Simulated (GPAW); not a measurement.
# GaN (P6_3mc) in GPAW: settings compared, part 2 of 2

GPAW 26.7.0.

**4. Relaxation of cell and atoms, BLYP+D3**

The input, run.py:

```python
from ase.calculators.mixing import SumCalculator
from ase.filters import FrechetCellFilter
from ase.io import read, write
from ase.optimize import BFGS
from dftd3.ase import DFTD3
from gpaw import GPAW, PW, setup_paths

setup_paths.insert(0, '.')

atoms = read('POSCAR')

calc = GPAW(mode=PW(800),
            xc='BLYP',
            kpts={'size': (7, 7, 4), 'gamma': True},
            occupations={'name': 'fermi-dirac', 'width': 0.05},
            nbands=18,
            convergence={'density': 1e-05, 'energy': 1e-05},
            maxiter=150,
            txt='gpaw.txt')
atoms.calc = SumCalculator([calc, DFTD3(method='blyp', damping='d3zero')])
opt = BFGS(FrechetCellFilter(atoms), trajectory='relax.traj', logfile='-')
done = opt.run(fmax=0.01, steps=60)
calc.write('gs.gpw')
write('result.traj', atoms)
print('Converged:', done)
print('Cell:', atoms.cell.cellpar().round(4))
print('Volume:', round(atoms.get_volume(), 4))
print(atoms.get_scaled_positions().round(5))
```

The input, POSCAR:

```
GaN
1.0
    3.1800000000      0.0000000000      0.0000000000
   -1.5900000000      2.7539607840      0.0000000000
    0.0000000000      0.0000000000      5.1660000000
Ga N
2 2
Direct
    0.6666666667      0.3333333333      0.5000000000
    0.3333333333      0.6666666667      0.0000000000
    0.6666666667      0.3333333333      0.8750000000
    0.3333333333      0.6666666667      0.3750000000
```

Potentials or basis: PAW data sets generated in the run's folder for this functional, pw.

Command:

```
$ gpaw-setup -f BLYP Ga N
$ OMP_NUM_THREADS=1 python run.py
```

gpaw.txt:

```text
__  _  _
 | _ |_)|_||  |
 |__||  | ||/\| - 26.7.0

Input parameters:
  mode=PW(ecut=800.0),
  convergence={'density': 1e-05, 'energy': 1e-05},
  kpts=MonkhorstPack(size=(7, 7, 4), gamma=True),
  maxiter=150,
  nbands=18,
  occupations=Occupations(name='fermi-dirac', width=0.05),
  xc=XC(name='BLYP')

Diagonalizing LCAO Hamiltonian
Converting LCAO to pw mode

           N

           Ga
        N

        Ga

Atoms  # Å, Bohr magnetons
|   | symbol |         x |        y |        z |    initial magnetic moments |
|---|--------|-----------|----------|----------|-----------------------------|
| 0 |     Ga |  1.590000 | 0.917987 | 2.583000 | ( 0.0000,  0.0000,  0.0000) |
| 1 |     Ga | -0.000000 | 1.835974 | 0.000000 | ( 0.0000,  0.0000,  0.0000) |
| 2 |      N |  1.590000 | 0.917987 | 4.520250 | ( 0.0000,  0.0000,  0.0000) |
| 3 |      N | -0.000000 | 1.835974 | 1.937250 | ( 0.0000,  0.0000,  0.0000) |

Unit cell  # Å
| periodic |         x |        y |        z |  lengths |     angles |
|----------|-----------|----------|----------|----------|------------|
|      yes |  3.180000 | 0.000000 | 0.000000 | 3.180000 |  90.000000 |
|      yes | -1.590000 | 2.753961 | 0.000000 | 3.180000 |  90.000000 |
|      yes |  0.000000 | 0.000000 | 5.166000 | 5.166000 | 120.000000 |

Number of symmetries: 6
Symmetry operations  # r_c * U_cc + t_c -> r_c
|   | kind |            matrix            |
|---|------|------------------------------|
| 0 |  σ   |  1, 1, 0,  0,-1, 0,  0, 0, 1 |
| 1 |  E   |  1, 0, 0,  0, 1, 0,  0, 0, 1 |
| 2 |  C3  |  0, 1, 0, -1,-1, 0,  0, 0, 1 |
| 3 |  σ   |  0,-1, 0, -1, 0, 0,  0, 0, 1 |
| 4 |  σ   | -1, 0, 0,  1, 1, 0,  0, 0, 1 |
| 5 |  C3  | -1,-1, 0,  1, 0, 0,  0, 0, 1 |
[... 185 lines left out ...]
Stress tensor  # eV/Ang^3
|         x |         y |         z |
|-----------|-----------|-----------|
| -0.118853 |  0.000000 |  0.000000 |
| -0.000000 | -0.118853 |  0.000000 |
|  0.000000 |  0.000000 | -0.134783 |

Forces  # eV/Ang
|       x |       y |        z |
|---------|---------|----------|
| 0.00000 | 0.00000 | -0.17263 |  # Ga   0
| 0.00000 | 0.00000 | -0.17260 |  # Ga   1
| 0.00000 | 0.00000 |  0.17358 |  # N    2
| 0.00000 | 0.00000 |  0.17270 |  # N    3

Interpolating wave functions to new cell

           N

           Ga
        N
[... 443 lines left out ...]
Stress tensor  # eV/Ang^3
|         x |         y |         z |
|-----------|-----------|-----------|
| -0.045797 | -0.000000 |  0.000000 |
| -0.000000 | -0.045797 | -0.000000 |
|  0.000000 | -0.000000 | -0.038857 |

Forces  # eV/Ang
|        x |       y |        z |
|----------|---------|----------|
|  0.00000 | 0.00000 |  0.07203 |  # Ga   0
| -0.00000 | 0.00000 |  0.07200 |  # Ga   1
|  0.00000 | 0.00000 | -0.07185 |  # N    2
| -0.00000 | 0.00000 | -0.07150 |  # N    3

Interpolating wave functions to new cell

           N

        N  Ga
[... 1131 lines left out ...]
Stress tensor  # eV/Ang^3
|         x |         y |         z |
|-----------|-----------|-----------|
| -0.036445 | -0.000000 |  0.000000 |
| -0.000000 | -0.036445 | -0.000000 |
|  0.000000 | -0.000000 | -0.034015 |

Forces  # eV/Ang
|        x |       y |        z |
|----------|---------|----------|
|  0.00000 | 0.00000 | -0.05022 |  # Ga   0
| -0.00000 | 0.00000 | -0.05022 |  # Ga   1
|  0.00000 | 0.00000 |  0.05070 |  # N    2
| -0.00000 | 0.00000 |  0.05061 |  # N    3

Interpolating wave functions to new cell

           N

        N  Ga
[... 210 lines left out ...]
Stress tensor  # eV/Ang^3
|         x |         y |         z |
|-----------|-----------|-----------|
| -0.037239 | -0.000000 |  0.000000 |
| -0.000000 | -0.037239 | -0.000000 |
|  0.000000 | -0.000000 | -0.033291 |

Forces  # eV/Ang
|        x |       y |        z |
|----------|---------|----------|
| -0.00000 | 0.00000 | -0.05009 |  # Ga   0
| -0.00000 | 0.00000 | -0.05010 |  # Ga   1
|  0.00000 | 0.00000 |  0.05055 |  # N    2
| -0.00000 | 0.00000 |  0.05047 |  # N    3

Interpolating wave functions to new cell

           N

        N  Ga
[... 217 lines left out ...]
Forces  # eV/Ang
|        x |        y |        z |
|----------|----------|----------|
|  0.00000 |  0.00000 | -0.04379 |  # Ga   0
| -0.00000 | -0.00000 | -0.04380 |  # Ga   1
|  0.00000 | -0.00000 |  0.04416 |  # N    2
| -0.00000 |  0.00000 |  0.04411 |  # N    3

# Writing to gs.gpw (mode='')
```

stdout:

```text
Step          Energy          fmax
BFGS:    0      -23.114885        1.129514
BFGS:    1      -23.154259        0.905795
BFGS:    2      -23.244256        0.114762
BFGS:    3      -23.246898        0.080158
BFGS:    4      -23.247497        0.036868
BFGS:    5      -23.247615        0.024186
BFGS:    6      -23.247591        0.028913
BFGS:    7      -23.247568        0.030100
BFGS:    8      -23.247588        0.021078
BFGS:    9      -23.247633        0.007316
Converged: True
Cell: [  3.2397   3.2397   5.3     90.      90.     120.    ]
Volume: 48.1744
[[0.66667 0.33333 0.49988]
 [0.33333 0.66667 0.99988]
 [0.66667 0.33333 0.87516]
 [0.33333 0.66667 0.37515]]
```

What came out:

```yaml
Free_energy: -23.2476 eV
Relaxed_volume: 12.04 Å³/atom
Relaxed_cell: a = 3.240 Å, b = 3.240 Å, c = 5.300 Å, α = 90.00°, β = 90.00°, γ = 120.00°
Space_group_after_relaxing_to_0.05_Å: P6_3mc (No. 186)
Energy_gained_by_relaxing: 33.2 meV/atom
Ionic_steps: 10
Pressure_after_relaxing: 0.1 GPa
Largest_force_after_relaxing: 0.005 eV/Å
Band_gap_on_the_k_mesh: 1.73 eV, direct
Dispersion_energy_per_atom: -0.311 eV
```

Forces in eV/Å, atoms in the order of the input:
```
Ga   0.000  0.000 -0.005
Ga   0.000  0.000 -0.005
N    0.000  0.000  0.005
N    0.000  0.000  0.005
```

The path:
```tsv
step	energy change (eV)	largest force (eV/Å)	pressure (GPa)	volume (Å³)
1	0.0000	0.1362	13.65	45.24
2	-0.0394	0.0538	11.13	45.71
3	-0.1294	0.1123	1.24	47.88
4	-0.1320	0.0783	0.17	48.15
5	-0.1326	0.0360	-0.13	48.22
6	-0.1327	0.0057	-0.11	48.22
7	-0.1327	0.0049	-0.04	48.20
8	-0.1327	0.0115	0.04	48.18
9	-0.1327	0.0115	0.08	48.17
10	-0.1327	0.0053	0.05	48.17
```

Final structure:
```
Ga N
1.0
     3.23969    0.00000    0.00000
    -1.61984    2.80565    0.00000
     0.00000    0.00000    5.30004
Ga N
2 2
Direct
  0.66667 0.33333 0.49988
  0.33333 0.66667 0.99988
  0.66667 0.33333 0.87516
  0.33333 0.66667 0.37515
```

Caveat: the data sets keep Ga 3d, Li 1s and Be 1s frozen, and some such compounds lay over 1.5 % in volume off other programs; the real-space grid changes only in steps as the cell moves. Zero-point motion and thermal expansion aren't in these numbers.

**5. Relaxation of cell and atoms, PBE+D3, target pressure 2 GPa, at which the enthalpy is minimised**

The input, run.py:

```python
from ase import Atoms
from ase.calculators.mixing import SumCalculator
from ase.filters import FrechetCellFilter
from ase.io import write
from ase.optimize import BFGS
from ase.units import GPa
from dftd3.ase import DFTD3
from gpaw import GPAW, PW

atoms = Atoms(['Ga', 'Ga', 'N', 'N'],
              cell=[[3.18, 0.0, 0.0],
                    [-1.59, 2.753960784, 0.0],
                    [0.0, 0.0, 5.166]],
              scaled_positions=[[0.6666666667, 0.3333333333, 0.5],
                                [0.3333333333, 0.6666666667, 0.0],
                                [0.6666666667, 0.3333333333, 0.875],
                                [0.3333333333, 0.6666666667, 0.375]],
              pbc=True)

calc = GPAW(mode=PW(800),
            xc='PBE',
            kpts={'size': (7, 7, 4), 'gamma': True},
            occupations={'name': 'fermi-dirac', 'width': 0.05},
            nbands=18,
            convergence={'density': 1e-05, 'energy': 1e-05},
            maxiter=150,
            txt='gpaw.txt')
atoms.calc = SumCalculator([calc, DFTD3(method='pbe', damping='d3zero')])
opt = BFGS(FrechetCellFilter(atoms, scalar_pressure=2 * GPa), trajectory='relax.traj', logfile='-')
done = opt.run(fmax=0.01, steps=40)
calc.write('gs.gpw')
write('result.traj', atoms)
print('Converged:', done)
print('Cell:', atoms.cell.cellpar().round(4))
print('Volume:', round(atoms.get_volume(), 4))
print(atoms.get_scaled_positions().round(5))
```

Potentials or basis: GPAW PAW data sets (gpaw-data 1.2.1), pw.

Command:

```
$ OMP_NUM_THREADS=1 python run.py
```

The run converged. Its results:

```
Free energy                                            : -24.9475 eV
Relaxed volume                                         : 11.84 Å³/atom
Relaxed cell                                           : a = 3.227 Å, b = 3.227 Å, c = 5.252 Å, α = 90.00°, β = 90.00°, γ = 120.00°
Space group after relaxing (to 0.05 Å)                 : P6_3mc (No. 186)
Energy change on relaxing (the enthalpy is what falls) : -25.2 meV/atom
Ionic steps                                            : 6
Pressure after relaxing                                : 2.0 GPa
Largest force after relaxing                           : 0.004 eV/Å
Band gap on the k mesh                                 : 1.77 eV, direct
Dispersion energy per atom                             : -0.166 eV
```

Forces in eV/Å, atoms in the order of the input:
```
Ga   0.000  0.000  0.004
Ga   0.000  0.000  0.004
N    0.000  0.000 -0.004
N    0.000  0.000 -0.004
```

Stress tensor (GPa, compression positive):
```
1.91 0.00 0.00
0.00 1.91 0.00
0.00 0.00 2.03
```

Step by step:
```csv
step,energy change (eV),largest force (eV/Å),pressure (GPa),volume (Å³)
1,0.0000,0.1668,12.23,45.24
2,-0.0276,0.0752,10.33,45.59
3,-0.0947,0.1145,3.12,47.09
4,-0.0993,0.0795,2.25,47.29
5,-0.1009,0.0253,1.91,47.37
6,-0.1008,0.0042,1.95,47.36
```

Final structure:
```
Ga N
1.0
     3.22684    0.00000    0.00000
    -1.61342    2.79453    0.00000
     0.00000    0.00000    5.25203
Ga N
2 2
Direct
  0.66667 0.33333 0.49914
  0.33333 0.66667 0.99914
  0.66667 0.33333 0.87585
  0.33333 0.66667 0.37584
```

Levels at points of the mesh, in eV from the valence-band top:
```
           k point  band 4  band 5  band 6  band 7  band 8  band 9  band 10  band 11  band 12  band 13
(0.00, 0.00, 0.00)   -0.98   -0.98   -0.03    0.00    0.00    1.77     4.11     9.08     9.76     9.76
(0.00, 0.00, 0.50)   -3.85   -0.51   -0.51   -0.51   -0.51    4.12     4.12     8.38     8.38    10.26
```

Caveat: the data sets keep Ga 3d, Li 1s and Be 1s frozen, and some such compounds lay over 1.5 % in volume off other programs; the real-space grid changes only in steps as the cell moves. A hybrid or GW would open this gap; PBE tends to underestimate it.

**6. For comparison**

An earlier run on the cell as given: functional PBE; potentials or basis GPAW PAW data sets (gpaw-data 1.2.1); cutoff 800 eV; basis pw; k mesh 10 × 10 × 5; occupations fermi-dirac, width 0.05 eV; no spin polarisation.

* Pressure: 15.3 GPa
* Largest force: 0.181 eV/Å
* Band gap on the k mesh: 2.09 eV, direct

**7. The runs side by side**

```csv
task,level,potentials or basis,cell,k mesh,cutoff (eV),smearing,optimizer,fmax,max steps,target pressure,gap on the mesh (eV),pressure (GPa),relaxed volume (Å³/atom),largest force (eV/Å)
single point,LDA,"the program's PAW data sets (release 1.2.1) made for this functional, pw",as given,8 × 8 × 4,600,fermi-dirac 0.01 eV,-,-,-,-,2.08,-2.7,-,0.17
relaxation of cell and atoms,OLYP+D4,"PAW data sets generated in the run's folder for this functional, pw",relaxed,7 × 7 × 4,800,fermi-dirac 0.05 eV,FIRE,0.02 eV/Å,60,-,2.29,-0.2,11.27,0.01
relaxation of cell and atoms,BLYP+D3,"PAW data sets generated in the run's folder for this functional, pw",relaxed,7 × 7 × 4,800,fermi-dirac 0.05 eV,BFGS,0.01 eV/Å,60,-,1.73,0.1,12.04,0.01
relaxation of cell and atoms,PBE+D3,"GPAW PAW data sets (gpaw-data 1.2.1), pw",relaxed to 2 GPa,7 × 7 × 4,800,fermi-dirac 0.05 eV,BFGS,0.01 eV/Å,40,2 GPa,1.77,2.0,-,-
single point,PBE,"GPAW PAW data sets (gpaw-data 1.2.1), pw",as given,10 × 10 × 5,800,fermi-dirac 0.05 eV,-,-,-,-,2.09,15.3,-,0.18
```

Alike in all rows: no spin polarisation.

Caveats: the data sets keep Ga 3d, Li 1s and Be 1s frozen, and some such compounds lay over 1.5 % in volume off other programs; the real-space grid changes only in steps as the cell moves (some runs); the cutoff is short for stress and forces, so pressures can be off by a GPa or more (some runs); so large a pressure means that the cell lies far from this level's equilibrium, or that cutoff or potentials fall short (some runs).

Total energies depend on the potentials used, so only differences within one code and one set of settings carry meaning.

**8. Comparison with measurements**

Step 2. Against the measured gap of GaN, 3.503 eV (direct; quoted in “Studying electronic properties in GaN without electrical contacts using γ-γ vs e−-γ Perturbed Angular Correlations”, 2019, pmc:6823545), the calculated 2.08 eV is off by -1.42 eV. Spin-orbit coupling on Ga is left out. The value is that of LDA, without temperature or zero-point motion. Semilocal functionals fall short of measured gaps as a rule.
